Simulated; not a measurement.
## Levels of theory for AlAs (zincblende)

From the experimental literature:
- band gap: 3.018 eV (lowest direct gap at Gamma; 300 K; literature value quoted in the paper's theory part as model input; room temperature, no uncertainty given; direct gap, not the fundamental indirect gap; quoted in “Simultaneous Measurement of Mid-Infrared Refractive Indices in Thin-Film Heterostructures: Methodology and Results for GaAs/AlGaAs”, 2023, arxiv:2301.08293)

The calculated numbers come from an electronic-structure code. The values are computed, non-magnetic.

Structure: AlAs built on the zincblende prototype, at its r2SCAN minimum. Space group F-43m (No. 216), cubic; a = 5.678 Å in the conventional setting, 22.88 Å³ an atom. Al is surrounded by 4 As at 2.46 Å; As is surrounded by 4 Al at 2.46 Å.

```
Al As
1.0
     0.00000    2.83892    2.83892
     2.83892    0.00000    2.83892
     2.83892    2.83892    0.00000
Al As
1 1
Direct
  0.00000 0.00000 0.00000
  0.25000 0.25000 0.25000
```

Relaxed lattice by functional, symmetry kept:

| functional | k mesh | a (Å) | volume (Å³/atom) |
| --- | --- | --- | --- |
| PBE | 8×8×8 | 5.728 | 23.50 |
| r2SCAN | 8×8×8 | 5.678 | 22.88 |

On this one geometry the levels give:
```csv
level,k mesh,gap (eV),kind,edges,least direct gap (eV),rough cost
PBE,8×8×8,1.46,indirect,Γ → X,1.98,2.9 core-seconds
PBE+SOC,8×8×8,1.36,indirect,Γ → X,1.89,9 core-seconds
r2SCAN,8×8×8,1.81,indirect,Γ → X,2.63,4 core-seconds
HSE06,6×6×6,2.09,indirect,Γ → X,2.88,80 core-seconds
PBE0,6×6×6,2.75,indirect,Γ → X,3.51,80 core-seconds
```
PBE: smearing of 0.02 eV; the others have fixed occupations.
Wave cutoffs: 420 eV, 500 eV (r2SCAN).
Costs come from shared machines and give only the order; PBE's includes the band path.

The HSE06 gap is indirect, 2.09 eV (Γ to X), below the direct gap of 2.88 eV at Γ. Spin-orbit coupling changes the PBE gap by -0.10 eV, to 1.36 eV; at Γ the threefold valence level splits into a fourfold and a twofold level 0.30 eV apart, the fourfold one on top.

r2SCAN covers 56 % of the step from PBE to HSE06, while HSE06 needs about 18 times r2SCAN's cost (on a coarser mesh). For gaps to 0.1 eV, spin-orbit coupling (up to 0.10 eV here) is at the margin. All these functionals give a gap of the same kind, indirect.

PBE (ground state on 6×6×6): The electronic dielectric tensor ε∞ is 9.34 in all directions. Born charges, averaged over directions: Al +2.14, As -2.14 e.

Calculation and measurement side by side:
- Direct gap, measured 3.018 eV: PBE 1.98 (-1.04), PBE+SOC 1.89 (-1.13), r2SCAN 2.63 (-0.39), HSE06 2.88 (-0.14), PBE0 3.51 (+0.49) eV.
Measured gaps include zero-point and thermal shifts, optical ones also the exciton binding, and spin-orbit coupling, which only the levels marked +SOC hold. Reports marked as nanostructured, strained, doped, implanted or mixed samples, and transport gaps, were set aside.

The meshes of the hybrids are coarse, so their gaps aren't converged to the digits shown.
